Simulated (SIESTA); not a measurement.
## GaP under changes of volume

One of the cells (20.236 Å³/atom); the others are scaled copies at fixed shape and fractional positions:

```xyz
4
Lattice="3.8417 0.0000 0.0000 -1.9209 3.3270 0.0000 0.0000 0.0000 6.3329" Properties=species:S:1:pos:R:3 pbc="T T T"
Ga    0.0000    2.2180    0.0003
Ga    1.9209    1.1090    3.1668
P     0.0000    2.2180    2.3682
P     1.9209    1.1090    5.5346
```

Measurements of this composition are mostly on another form, of space group No. 216.

| Item | Value |
| --- | --- |
| Program | SIESTA 5.4.2 |
| Functional | PBE |
| Potentials or basis | PseudoDojo 0.4 standard (PBE files) |
| Basis | SZP (energy shift 0.02 Ry) |
| Grid cutoff | 800 Ry |
| Energy shift | 0.02 Ry |
| k mesh | 8 × 8 × 4 |
| Occupations | fermi-dirac, width 0.05 eV |
| Spin | no spin polarisation |

```tsv
volume (Å³/atom)	energy over the lowest point (meV/atom)	pressure (GPa)	gap on the mesh (eV)	largest force (eV/Å)
19.022	?	?	?	?
19.427	48.35	8.9	1.54	0.038
19.831	28.73	6.6	1.53	0.032
20.236	14.59	4.6	1.48	0.023
20.641	5.43	2.7	1.43	0.014
21.046	0.69	1.1	1.38	0.010
21.450	0.00	-0.5	1.33	0.005
```

**Question.** What does the run at 19.022 Å³/atom give?

**Answer.** Energy over the lowest point 73.93 meV/atom; pressure 11.4 GPa; gap on the mesh 1.50 eV; largest force 0.045 eV/Å.

Worked out: A Birch-Murnaghan fit of order 3 (a polynomial in V^(-2/3)) to the other rows has its minimum at 21.32 Å³/atom with B0 = V·E''(V) = 78 GPa and B' = 4.6 at fixed shape and positions, which overstates the stiffness. It gives 74.17 meV/atom at 19.022 Å³/atom, against the run's 73.93, and -dE/dV = 11.5 GPa, against 11.4. A parabola through the other rows of the gap, of slope -0.765 eV per unit of ln V there, extrapolates to 1.57 eV, against the run's 1.50.

Energies are extrapolated to zero smearing.

Caveats: the basis of atomic orbitals isn't converged, which shifts pressures, moduli and gaps.

A mesh can miss the band edges. Spin-orbit coupling on Ga is left out.

Timing: 7 timed runs behind this (PBE single point; inputs of 4 atoms) took 33 to 37 s of wall time each (median 35 s), on one thread of Arm Neoverse V1. Launch command of the longest: `siesta GaP.fdf > GaP.out 2>&1`. The hosts were shared, so the times are rough.
